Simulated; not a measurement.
**Li2GeTeO6: settings compared**

input.yaml:

```yaml
crystal:
  lattice:
    - [2.524839, 4.373146, 0.0]
    - [-2.524839, 4.373146, 0.0]
    - [0.0, -2.91543, 4.829668]
  atoms:
    - { symbol: Li, position: [0.30167, 0.30167, 0.90501] }
    - { symbol: Li, position: [0.03233, 0.03233, 0.09699] }
    - { symbol: Ge, position: [0.50701, 0.50701, 0.52103] }
    - { symbol: Te, position: [0.82695, 0.82695, 0.48085] }
    - { symbol: O, position: [0.873, 0.617, 0.725] }
    - { symbol: O, position: [0.235, 0.873, 0.725] }
    - { symbol: O, position: [0.617, 0.235, 0.725] }
    - { symbol: O, position: [0.103, 0.455, 0.275] }
    - { symbol: O, position: [0.717, 0.103, 0.275] }
    - { symbol: O, position: [0.455, 0.717, 0.275] }
  symmetry: { tolerance: 0.0003 }
kpoints:
  mp_grid: { grid: [4, 4, 4], shift: [0, 0, 0] }
magnetization:
  spin_polarized: false
scf:
  occupations: { method: fermi_dirac }
hamiltonian:
  pseudopotentials: { kind: paw }
  xc: r2scan
basis:
  ecutwfc: 500
output:
  forces: true
  stress: true
  eigenvalues: true
```

Run with:

```bash
dft run input.yaml --threads 1 --pin off --max-ram 2560MiB --backend cpu --events-out ev --progress --plain --runs-dir out
```

Origin of the cell: a database entry, scaled a little.

The smearing width isn't typed, so it takes its default of 0.1 eV.

Output of this run (shortened):

```
Warning: crystal.lattice misses the space group found at crystal.symmetry.tolerance 3.0e-4 in a digit that the deck types, which is why this is a warning: making the lattice exact moves one o […]
Pseudopotentials: kind: paw
Pseudopotential: Li, paw, valence charge 3, recommended cutoff 500 eV (meta_gga), Li.paw
Pseudopotential: Ge, paw, valence charge 14, recommended cutoff 500 eV (meta_gga), Ge.paw
Pseudopotential: Te, paw, valence charge 16, recommended cutoff 500 eV (meta_gga), Te.paw
Pseudopotential: O, paw, valence charge 6, recommended cutoff 500 eV (meta_gga), O.paw
Functional definition: r2SCAN
  exchange = r2scan_x(k0 = k0, k1 = k1, a1 = a1)
  correlation = r2scan_c
Crystal: 10 atoms, lattice volume = 106.653 Å³
Basis set: ecut = 500 eV, 2693 PW (Γ), exchange–correlation on 160×160×180 points (64 copies of the dense FFT grid, shifted against one another)
[… 15 lines left out …]
Initial density: superposition of atomic densities (neutral atoms: chi_scale 0, normalization atom), corrected by the library's trained network
Functional: x = r2scan, c = r2scan; τ floored in thin density (d = 2e-4 eV/Å³)
SCF iter   1: F=—  HF=-15121.042335 eV  Δρ=8.80e-3  dr2=7.00e-2  dr2_τ=4.32e-1  defer=33
SCF iter   2: F=—  HF=-15121.244111 eV  Δρ=5.19e-3  dr2=1.72e-2  dr2_τ=1.25e-3  defer=62
SCF iter   3: F=—  HF=-15121.244330 eV  Δρ=1.14e-3  dr2=5.86e-4  dr2_τ=7.74e-5  defer=34
SCF iter   4: F=—  HF=-15121.244318 eV  Δρ=2.73e-4  dr2=5.98e-5  dr2_τ=1.19e-5  defer=34
SCF iter   5: F=—  HF=-15121.244415 eV  Δρ=1.11e-4  dr2=7.68e-6  dr2_τ=1.18e-6  defer=34
SCF iter   6: F=—  HF=-15121.244419 eV  Δρ=3.99e-5  dr2=1.37e-6  dr2_τ=1.85e-7  defer=34
SCF iter   7: F=—  HF=-15121.244419 eV  Δρ=1.32e-5  dr2=1.68e-7  dr2_τ=2.37e-8  defer=34
SCF iter   8: F=-15121.244419 eV  HF=-15121.244419 eV  Δρ=3.92e-6  dr2=1.72e-8  dr2_τ=1.22e-9
SCF 1 converged in 8 iterations: F = -15121.244419 eV  dr2 = 1.72e-8
SCF converged after 8 iterations
Free energy (F): -15121.244419 eV
Harris-Foulkes:  -15121.244419 eV  (|F-HF|=6.40e-10)
Internal energy: -15121.244419 eV  (E = F + TS)
E sigma→0 (E₀):  -15121.244419 eV
Fermi energy:    7.755538 eV
--- Per-component energies (eV) ---
  E_band       = -697.796390
  E_kinetic    = 1401.637319
  E_local      = -6647.959313  (includes V_loc(G=0)·N_el)
  E_nonlocal   = 336.552309
  E_hartree    = 2997.940612
  E_xc         = -645.767829
  E_vxc        = -845.553212  (∫ρ·V_xc dr)
  E_paw        = -7738.134548  (= ΣΔE_a)
  E_vpaw       = -992.374963  (= ΣTr[D̂ρ^β])
  E_aug_tail   = 0.005883  (compensation charges beyond the density's cutoff)
  E_vtau       = 54.011717  (kinetic-family band-sum trace: ∫τ·v_τ [+ j·A + Jᵃ·Aᵃ] dr)
  E_ewald      = -4824.526297
  E_core_change = -0.992556  (= ΣΔE_core)
  E_smearing   = -0.000000  (= −TS)
  Σ components = -15121.244419   (vs F -15121.244419, Δ=0.00e0)
--- Forces (eV/Å), atoms counted from 1 ---
  atom   1  Li     0.000000    -0.000000    -0.051623
  atom   2  Li    -0.000000     0.000000     0.133110
[… 3 lines left out …]
  atom   6  O      0.068801    -0.083837    -0.414018
  atom   7  O      0.038204     0.101502    -0.414018
  atom   8  O      0.176271     0.200399     0.261270
  atom   9  O     -0.261686     0.052456     0.261270
  atom  10  O      0.085415    -0.252855     0.261270
  max |Σ_I F_I| component: 5.13e-6 eV/Å
--- Stress (GPa, compression-positive) ---
       -4.175247      -0.000010       0.000000
        0.000010      -4.175247      -0.000000
       -0.000000      -0.000000      -4.436957
  P = ⅓ Tr σ = -4.2625 GPa (-42.625 kbar)
```

The same input was run again with these changes:

1. `scf.occupations.method` fermi_dirac → gaussian; `scf.occupations.width` default → 0.005; `scf.mixing.preconditioner` default → kerker; `basis.ecutwfc` 500 → "250 eV"
2. `kpoints.mp_grid.shift` [0, 0, 0] → [0.5, 0.5, 0.5]; `basis.xc_grid` default → 4
3. `scf.mixing.preconditioner` default → none
4. `scf.convergence.dr2_threshold` default → 0.0; `scf.max_iter` default → 50

| run | end | SCF iterations | P (GPa) | max force component (eV/Å) | moment (μB) | ΔE(σ→0) (meV/atom) |
| --- | --- | --- | --- | --- | --- | --- |
| base | converged | 8 | -4.26 | 0.414 | – | 0 |
| 1 | converged | 9 | -0.97 | 0.348 | – | 1252.25 |
| 2 | converged | 8 | -4.26 | 0.414 | – | -0.03 |
| 3 | converged | 8 | -4.26 | 0.414 | – | 0.00 |
| 4 | input refused | 0 | – | – | – | – |

Energies are compared only where functional, datasets, charge and starting cell are the same.

Not properties of the system: run 1 (too coarse or loose: `basis.ecutwfc` = "250 eV").

Caveats of the base run: no spin-orbit coupling, though heavy elements are present.

Run 1: the cutoff lies below the datasets' advice.
Run 2: the k mesh keeps only part of the crystal's symmetry.

Time of the base run: 17 s on 1 thread of Arm Neoverse V2, with other jobs on the host, peak memory 0.64 GiB, from the program's own first density.
